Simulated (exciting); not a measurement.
# TiSi (Cmmm) in exciting: settings compared

One crystal, TiSi, is run at these levels: LDA, Xalpha; tasks: single point.

Program: exciting sodium. These are calculated values, not measurements. Logs are shortened: lines on timing, memory, paths and dates and some standing lists are left out, and cuts for length are marked.

### Step 1. The structure

Symmetry: Cmmm, No. 65, orthorhombic system. The conventional cell has a = 3.632 Å, b = 4.235 Å, c = 3.804 Å, α = 90.00°, β = 90.00°, γ = 90.00°. Ti (site symmetry mmm) is surrounded by 8 Si at 2.63 to 2.85 Å and 4 Ti at 2.79 Å. Si (site symmetry mmm) is surrounded by 8 Ti at 2.63 to 2.85 Å and 4 Si at 2.79 Å.

The cell comes from a database or a generator and needn't be the stable form of this composition.

### Step 2. Single point, LDA

The input, input.xml:

```xml
<input>
  <title>TiSi</title>
  <structure speciespath="./" tshift="false">
    <crystal scale="1">
      <basevect>3.432079013571 -4.001729394935 0.000000000000</basevect>
      <basevect>3.432079013571 4.001729394935 0.000000000000</basevect>
      <basevect>0.000000000000 0.000000000000 7.188393456152</basevect>
    </crystal>
    <species speciesfile="Ti.xml" rmt="2">
      <atom coord="0.500000000000 0.500000000000 0.000000000000"/>
    </species>
    <species speciesfile="Si.xml" rmt="2">
      <atom coord="0.000000000000 0.000000000000 0.500000000000"/>
    </species>
  </structure>
  <groundstate do="fromscratch" ngridk="6 6 5" rgkmax="8" gmaxvr="14" lmaxapw="10" lmaxmat="10" lmaxvr="8" xctype="LDA_PW" stype="Gaussian" swidth="0.00036749" nempty="14" ValenceRelativity="iora*" epsengy="1e-05" epspot="1e-05" maxscl="60" tforce="true" outputlevel="low"/>
</input>
```

Potentials or basis: all-electron LAPW+lo, shipped species files, valence relativity iora*.

Run with:

```bash
OMP_NUM_THREADS=1 exciting_smp
```

INFO.OUT:

```text
================================================================================
EXCITING SODIUM started
[... 10 lines left out ...]

 Lattice vectors (cartesian) :
      3.4320790136     -4.0017293949      0.0000000000
      3.4320790136      4.0017293949      0.0000000000
      0.0000000000      0.0000000000      7.1883934562

 Reciprocal lattice vectors (cartesian) :
      0.9153614008     -0.7850587442      0.0000000000
      0.9153614008      0.7850587442     -0.0000000000
     -0.0000000000      0.0000000000      0.8740736502

 Unit cell volume                           :     197.4544068467
 Brillouin zone volume                      :       1.2562404527

 Species :    1 (Ti)
     parameters loaded from                 :    Ti.xml
     name                                   :    titanium

     atomic positions (lattice) :
       1 :   0.50000000  0.50000000  0.00000000

 Species :    2 (Si)
     parameters loaded from                 :    Si.xml
     name                                   :    silicon

     atomic positions (lattice) :
       1 :   0.00000000  0.00000000  0.50000000

 Total number of atoms per unit cell        :       2

 Spin treatment                             :    spin-unpolarised

 Number of Bravais lattice symmetries       :       8
 Number of crystal symmetries               :       8

 k-point grid                               :       6    6    5
 Total number of k-points                   :      39
 k-point set is reduced with crystal symmetries

 R^MT_min * |G+k|_max (rgkmax)              :       8.00000000

 G-vector grid sizes                        :      24    24    36
 Total number of G-vectors                  :    9143

 Total nuclear charge                       :     -36.00000000
 Total electronic charge                    :      36.00000000

 Number of empty states                     :      14
 Total number of valence states             :      23

 Exchange-correlation type                  :       3
     Perdew-Wang, Phys. Rev. B 45, 13244 (1992)

 Smearing scheme                            :    Gaussian
 Smearing width                             :       0.00036749

++++++++++++++++++++++++++++++++++++++++++++++++++++++++++++++++++++++++++++++++
+ Ending initialization                                                        +
++++++++++++++++++++++++++++++++++++++++++++++++++++++++++++++++++++++++++++++++

********************************************************************************
* Groundstate module started                                                   *
********************************************************************************
 Output level for this task is set to low

++++++++++++++++++++++++++++++++++++++++++++++++++++++++++++++++++++++++++++++++
[... 5 lines left out ...]
+ SCF iteration number :    1                                                  +
++++++++++++++++++++++++++++++++++++++++++++++++++++++++++++++++++++++++++++++++
 Total energy                               :     -1138.87438789
 _______________________________________________________________
 Fermi energy                               :         0.37360061
 DOS at Fermi energy (states/Ha/cell)       :        88.92556939
 Electron charge: Core leakage              :         0.00392134

++++++++++++++++++++++++++++++++++++++++++++++++++++++++++++++++++++++++++++++++
+ SCF iteration number :    2                                                  +
++++++++++++++++++++++++++++++++++++++++++++++++++++++++++++++++++++++++++++++++
 Total energy                               :     -1140.01339867
 _______________________________________________________________
 Fermi energy                               :         0.36925932
 DOS at Fermi energy (states/Ha/cell)       :        70.12459151
 Electron charge: Core leakage              :         0.00386993

 RMS change in effective potential (target) :  0.184092E-01  ( 0.100000E-04)
 Absolute change in total energy   (target) :   1.13901      ( 0.100000E-04)
 Charge distance                   (target) :  0.374996E-02  ( 0.100000E-04)
 Abs. change in max-nonIBS-force   (target) :   0.00000      ( 0.500000E-04)

++++++++++++++++++++++++++++++++++++++++++++++++++++++++++++++++++++++++++++++++
+ SCF iteration number :    3                                                  +
++++++++++++++++++++++++++++++++++++++++++++++++++++++++++++++++++++++++++++++++
 Total energy                               :     -1140.54643383
 _______________________________________________________________
 Fermi energy                               :         0.36718981
 DOS at Fermi energy (states/Ha/cell)       :        70.02145396
 Electron charge: Core leakage              :         0.00383347

 RMS change in effective potential (target) :  0.100034E-01  ( 0.100000E-04)
 Absolute change in total energy   (target) :  0.533035      ( 0.100000E-04)
 Charge distance                   (target) :  0.207125E-02  ( 0.100000E-04)
 Abs. change in max-nonIBS-force   (target) :   0.00000      ( 0.500000E-04)

++++++++++++++++++++++++++++++++++++++++++++++++++++++++++++++++++++++++++++++++
+ SCF iteration number :    4                                                  +
++++++++++++++++++++++++++++++++++++++++++++++++++++++++++++++++++++++++++++++++
 Total energy                               :     -1141.12766748
 _______________________________________________________________
 Fermi energy                               :         0.36397308
 DOS at Fermi energy (states/Ha/cell)       :       113.37875200
 Electron charge: Core leakage              :         0.00378540
[... 99 lines left out ...]
 RMS change in effective potential (target) :  0.341587E-07  ( 0.100000E-04)
 Absolute change in total energy   (target) :  0.180709E-04  ( 0.100000E-04)
 Charge distance                   (target) :  0.134074E-06  ( 0.100000E-04)
 Abs. change in max-nonIBS-force   (target) :   0.00000      ( 0.500000E-04)

++++++++++++++++++++++++++++++++++++++++++++++++++++++++++++++++++++++++++++++++
+ SCF iteration number :   12                                                  +
++++++++++++++++++++++++++++++++++++++++++++++++++++++++++++++++++++++++++++++++
 Total energy                               :     -1141.09120981
 _______________________________________________________________
 Fermi energy                               :         0.36462510
 DOS at Fermi energy (states/Ha/cell)       :       117.01583393
 Electron charge: Core leakage              :         0.00378292

 RMS change in effective potential (target) :  0.877449E-08  ( 0.100000E-04)
 Absolute change in total energy   (target) :  0.973380E-06  ( 0.100000E-04)
 Charge distance                   (target) :  0.105448E-07  ( 0.100000E-04)
 Abs. change in max-nonIBS-force   (target) :   0.00000      ( 0.500000E-04)

++++++++++++++++++++++++++++++++++++++++++++++++++++++++++++++++++++++++++++++++
+ SCF iteration number :   13                                                  +
++++++++++++++++++++++++++++++++++++++++++++++++++++++++++++++++++++++++++++++++
 Total energy                               :     -1141.09121059
 _______________________________________________________________
 Fermi energy                               :         0.36462510
 DOS at Fermi energy (states/Ha/cell)       :       117.01576075
 Electron charge: Core leakage              :         0.00378292

 RMS change in effective potential (target) :  0.646307E-08  ( 0.100000E-04)
 Absolute change in total energy   (target) :  0.779417E-06  ( 0.100000E-04)
 Charge distance                   (target) :  0.327886E-08  ( 0.100000E-04)
 Abs. change in max-nonIBS-force   (target) :   0.00000      ( 0.500000E-04)

++++++++++++++++++++++++++++++++++++++++++++++++++++++++++++++++++++++++++++++++
| Convergency criteria checked for the last 2 iterations                       +
| Convergence targets achieved. Performing final SCF iteration                 +
++++++++++++++++++++++++++++++++++++++++++++++++++++++++++++++++++++++++++++++++
 Total energy                               :     -1141.09121013
 _______________________________________________________________
 Fermi energy                               :         0.36462510
 DOS at Fermi energy (states/Ha/cell)       :       117.01600423
 Electron charge: Core leakage              :         0.00378292

++++++++++++++++++++++++++++++++++++++++++++++++++++++++++++++++++++++++++++++++
+ Self-consistent loop stopped                                                 +
++++++++++++++++++++++++++++++++++++++++++++++++++++++++++++++++++++++++++++++++
 STATE.OUT is written

--------------------------------------------------------------------------------
- Writing atomic positions and forces                                          -
--------------------------------------------------------------------------------

 Atomic positions (lattice) :
 atom     1  Ti  :     0.50000000    0.50000000    0.00000000
 atom     2  Si  :     0.00000000    0.00000000    0.50000000

 Total atomic forces including IBS (cartesian) :
 atom     1  Ti  :     0.00000000    0.00000000    0.00000000
 atom     2  Si  :     0.00000000    0.00000000    0.00000000

 Atomic force components including IBS (cartesian) :
 atom     1  Ti  :     0.00000000    0.00000000    0.00000000   HF force
                 :     0.00000000    0.00000000    0.00000000   core correction
                 :     0.00000000    0.00000000    0.00000000   IBS correction
 atom     2  Si  :     0.00000000    0.00000000    0.00000000   HF force
                 :     0.00000000    0.00000000    0.00000000   core correction
                 :     0.00000000    0.00000000    0.00000000   IBS correction

********************************************************************************
* Groundstate module stopped                                                   *
********************************************************************************

--------------------------------------------------------------------------------
- CAUTION! Warnings have been written in file WARNING.OUT !                    -
--------------------------------------------------------------------------------
================================================================================
| EXCITING SODIUM stopped                                                      =
================================================================================
```

Run time: 64 s. Hardware: 1 thread of AMD EPYC 7R43 (Zen 3), shared host; peak memory 0.12 GiB.

What came out:

```
Free energy            : -31050.6739 eV
Band gap on the k mesh : none (metal or under the smearing width)
```

Caveat: the k mesh is coarse (spacing up to 0.38 Å⁻¹), so the values aren't converged; rgkmax is low for these elements, so energy differences scatter by about 1 meV per atom.

### Step 3. Single point, LDA

input.xml, as its differences from that of step 2:

```diff
@@ -15,3 +15,3 @@
   </structure>
-  <groundstate do="fromscratch" ngridk="6 6 5" rgkmax="8" gmaxvr="14" lmaxapw="10" lmaxmat="10" lmaxvr="8" xctype="LDA_PW" stype="Gaussian" swidth="0.00036749" nempty="14" ValenceRelativity="iora*" epsengy="1e-05" epspot="1e-05" maxscl="60" tforce="true" outputlevel="low"/>
+  <groundstate do="fromscratch" ngridk="6 6 5" rgkmax="8" gmaxvr="14" lmaxapw="10" lmaxmat="10" lmaxvr="8" xctype="LDA_PW" stype="Gaussian" swidth="0.00183747" nempty="14" ValenceRelativity="iora*" epsengy="1e-05" epspot="1e-05" maxscl="60" tforce="true" outputlevel="high"/>
 </input>
```

Potentials or basis: all-electron LAPW+lo, shipped species files, valence relativity iora*.

Run with:

```bash
OMP_NUM_THREADS=1 exciting_smp
```

INFO.OUT:

```text
================================================================================
EXCITING SODIUM started
[... 10 lines left out ...]

 Lattice vectors (cartesian) :
      3.4320790136     -4.0017293949      0.0000000000
      3.4320790136      4.0017293949      0.0000000000
      0.0000000000      0.0000000000      7.1883934562

 Reciprocal lattice vectors (cartesian) :
      0.9153614008     -0.7850587442      0.0000000000
      0.9153614008      0.7850587442     -0.0000000000
     -0.0000000000      0.0000000000      0.8740736502

 Unit cell volume                           :     197.4544068467
 Brillouin zone volume                      :       1.2562404527

 Species :    1 (Ti)
     parameters loaded from                 :    Ti.xml
     name                                   :    titanium
     nuclear charge                         :     -22.00000000
     electronic charge                      :      22.00000000
     atomic mass                            :   87256.20311000
     muffin-tin radius                      :       2.00000000
     # of radial points in muffin-tin       :     350

     atomic positions (lattice) :
       1 :   0.50000000  0.50000000  0.00000000

 Species :    2 (Si)
     parameters loaded from                 :    Si.xml
     name                                   :    silicon
     nuclear charge                         :     -14.00000000
     electronic charge                      :      14.00000000
     atomic mass                            :   51196.73454000
     muffin-tin radius                      :       2.00000000
     # of radial points in muffin-tin       :     300

     atomic positions (lattice) :
       1 :   0.00000000  0.00000000  0.50000000
[... 472 lines left out ...]
 Absolute change in total energy   (target) :  0.974887E-07  ( 0.100000E-04)
 Charge distance                   (target) :  0.386590E-07  ( 0.100000E-04)
 Abs. change in max-nonIBS-force   (target) :   0.00000      ( 0.500000E-04)

++++++++++++++++++++++++++++++++++++++++++++++++++++++++++++++++++++++++++++++++
| Convergency criteria checked for the last 2 iterations                       +
| Convergence targets achieved. Performing final SCF iteration                 +
++++++++++++++++++++++++++++++++++++++++++++++++++++++++++++++++++++++++++++++++
 Total energy                               :     -1141.09120583
 _______________________________________________________________
 Fermi energy                               :         0.36569254
 Kinetic energy                             :      1149.08257816
 Coulomb energy                             :     -2229.91196953
 Exchange energy                            :       -57.37854257
 Correlation energy                         :        -2.88327189
 Sum of eigenvalues                         :      -650.93450382
 Effective potential energy                 :     -1800.01708198
 Coulomb potential energy                   :     -1720.32638191
 xc potential energy                        :       -79.69070006
 Hartree energy                             :       333.22465775
 Electron-nuclear energy                    :     -2386.77569741
 Nuclear-nuclear energy                     :      -176.36092986
 Madelung energy                            :     -1369.74877857
 Core-electron kinetic energy               :         0.00000000

 DOS at Fermi energy (states/Ha/cell)       :        28.12930496

 Electron charges :
     core                                   :        20.00000000
     core leakage                           :         0.00378285
     valence                                :        16.00000000
     interstitial                           :         4.64033470
     charge in muffin-tin spheres :
                  atom     1    Ti          :        19.60784808
                  atom     2    Si          :        11.75181722
     total charge in muffin-tins            :        31.35966530
     total charge                           :        36.00000000

++++++++++++++++++++++++++++++++++++++++++++++++++++++++++++++++++++++++++++++++
+ Self-consistent loop stopped                                                 +
++++++++++++++++++++++++++++++++++++++++++++++++++++++++++++++++++++++++++++++++
 STATE.OUT is written

--------------------------------------------------------------------------------
- Writing atomic positions and forces                                          -
--------------------------------------------------------------------------------

 Atomic positions (lattice) :
 atom     1  Ti  :     0.50000000    0.50000000    0.00000000
 atom     2  Si  :     0.00000000    0.00000000    0.50000000

 Total atomic forces including IBS (cartesian) :
 atom     1  Ti  :     0.00000000    0.00000000    0.00000000
 atom     2  Si  :     0.00000000    0.00000000    0.00000000

 Atomic force components including IBS (cartesian) :
 atom     1  Ti  :     0.00000000    0.00000000    0.00000000   HF force
                 :     0.00000000    0.00000000    0.00000000   core correction
                 :     0.00000000    0.00000000    0.00000000   IBS correction
 atom     2  Si  :     0.00000000    0.00000000    0.00000000   HF force
                 :     0.00000000    0.00000000    0.00000000   core correction
                 :     0.00000000    0.00000000    0.00000000   IBS correction

********************************************************************************
* Groundstate module stopped                                                   *
********************************************************************************

================================================================================
| EXCITING SODIUM stopped                                                      =
================================================================================
```

Run time: 42 s. Hardware: 1 thread of Arm Neoverse V2, shared host; peak memory 0.12 GiB.

Results:

```yaml
Free_energy: -31050.6748 eV
Band_gap_on_the_k_mesh: none (metal or under the smearing width)
All_electrons_inside_the_program's_atomic_spheres: Ti 19.61; Si 11.75 (radii Ti 2.0, Si 2.0 bohr)
```

Caveat: the k mesh is coarse (spacing up to 0.38 Å⁻¹), so the values aren't converged; rgkmax is low for these elements, so energy differences scatter by about 1 meV per atom; the log's total energy holds no entropy term; the free energy is that total less TS from the occupations.

### Step 4. Single point, Xalpha

The input, input.xml:

```xml
<input>
  <title>TiSi</title>
  <structure speciespath="./" tshift="false" cartesian="true">
    <crystal scale="5.2719071033">
      <basevect>0.651012801690 -0.759066750708 0.000000000000</basevect>
      <basevect>0.651012801690 0.759066750708 0.000000000000</basevect>
      <basevect>0.000000000000 0.000000000000 1.363528096247</basevect>
    </crystal>
    <species speciesfile="Ti.xml" rmt="2">
      <atom coord="3.432079013571 0.000000000000 0.000000000000"/>
    </species>
    <species speciesfile="Si.xml" rmt="2">
      <atom coord="0.000000000000 0.000000000000 3.594196728076"/>
    </species>
  </structure>
  <groundstate do="fromscratch" ngridk="5 5 4" rgkmax="9" gmaxvr="14" lmaxapw="10" lmaxmat="10" lmaxvr="8" xctype="LDA_XALPHA" stype="Fermi Dirac" swidth="0.00036749" nempty="14" ValenceRelativity="iora*" epsengy="1e-05" epspot="1e-05" maxscl="60" tforce="true" outputlevel="normal" niterconvcheck="1"/>
</input>
```

Run with:

```bash
OMP_NUM_THREADS=1 exciting_smp
```

Wall time 72 s (1 thread of Arm Neoverse V1, shared host); peak memory 0.12 GiB.

These settings aren't checked as converged (typed here: niterconvcheck = 1; ngridk = 5 × 5 × 4): the numbers below hold their error.

What came out:

- Free energy: -30972.2112 eV
- Band gap on the k mesh: none (metal or under the smearing width)
- All electrons inside the program's atomic spheres: Ti 19.58; Si 11.74 (radii Ti 2.0, Si 2.0 bohr)

Caveat: the k mesh is coarse (spacing up to 0.46 Å⁻¹), so the values aren't converged; the log's total energy holds no entropy term; the free energy is that total less TS from the occupations.
